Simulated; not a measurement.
# PdPt: the effect of target pressure

Crystal: PdPt.

```
Pt Pd
1.0
     1.38340    0.79871    4.56037
    -1.38340    0.79871    4.56037
     0.00000   -1.59741    4.56037
Pt Pd
1 1
Direct
  0.50000 0.50000 0.50000
  0.00000 0.00000 0.00000
```

The cell comes from a database or a generator and needn't be the stable form of this composition.

Alike in all runs:

* Program: an electronic-structure code
* Task: relaxation of cell and atoms
* Functional: PBEsol
* Potentials or basis: all-electron LAPW, scalar-relativistic
* Basis error allowed: 0.001 eV/atom
* k mesh: 11 × 11 × 11
* Occupations: fermi-dirac, width 0.05 eV
* Spin: no spin polarisation

Each run relaxes the cell or the atoms first.

```csv
target pressure,relaxed volume (Å³/atom)
0 GPa,?
5 GPa,14.46
10 GPa,14.21
20 GPa,13.78
30 GPa,13.42
```

Question: What does the run with target pressure 0 GPa give?

Answer: Relaxed volume 14.74 Å³/atom.

Worked out: In Murnaghan's law V^(-B') rises as a straight line in P. The other rows fit best with B' = 5.2, V0 = 14.74 Å³/atom and B0 = 248 GPa, which gives 14.74 Å³/atom at 0 GPa, against the run's 14.74.

Timing: 5 timed runs behind this (PBEsol cell relaxation; inputs of 2 atoms) took 3 to 3.5 min of wall time each (median 3.3 min), on one thread of AMD EPYC 7R13 (Zen 3). The hosts were shared, and the program was a development build.
